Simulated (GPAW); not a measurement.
Cd2SeS: equation of state with PBEsol

The system is Cd2SeS.

```xyz
4
Lattice="4.2977 0.0000 0.0000 -2.1488 3.7219 0.0000 0.0000 0.0000 7.0079" Properties=species:S:1:pos:R:3 pbc="T T T"
Cd    0.0000    2.4813    0.0676
Cd    0.0000    0.0000    3.4354
Se    0.0000    2.4813    4.3851
S     0.0000    0.0000    0.8576
```

The cell comes from a database or a generator and needn't be the stable form of this composition.

```yaml
Program: GPAW 26.7.0
Task: equation of state
Functional: PBEsol
Potentials_or_basis: PAW data sets generated in the run's folder for this functional
Cutoff: 600 eV
Basis: pw
k_mesh: 7 × 7 × 4
Occupations: fermi-dirac, width 0.05 eV
Spin: no spin polarisation
Maxiter: 150
Eos_scales: "[0.94, 0.96, 0.98, 1.0, 1.02, 1.04, 1.06]"
```

```
Equilibrium volume                        : 26.31 Å³/atom (rough: see the caveat)
Bulk modulus at fixed shape and positions : 57 GPa (rough)
```

Energy against volume, from the lowest point:
```tsv
volume (Å³/atom)	energy (meV/atom)
26.342	0.00
26.902	2.29
27.463	8.34
28.023	17.69
28.584	29.98
29.144	44.86
29.705	62.04
```

It took 5.1 min on 1 thread of Arm Neoverse V2, on a shared host, peak memory 0.4 GiB.

Caveat: the minimum lies near or beyond the end of the volumes run; the cell was scaled at fixed shape and fractional positions, which overstates the stiffness of a crystal with free parameters, most of all of layers and chains.
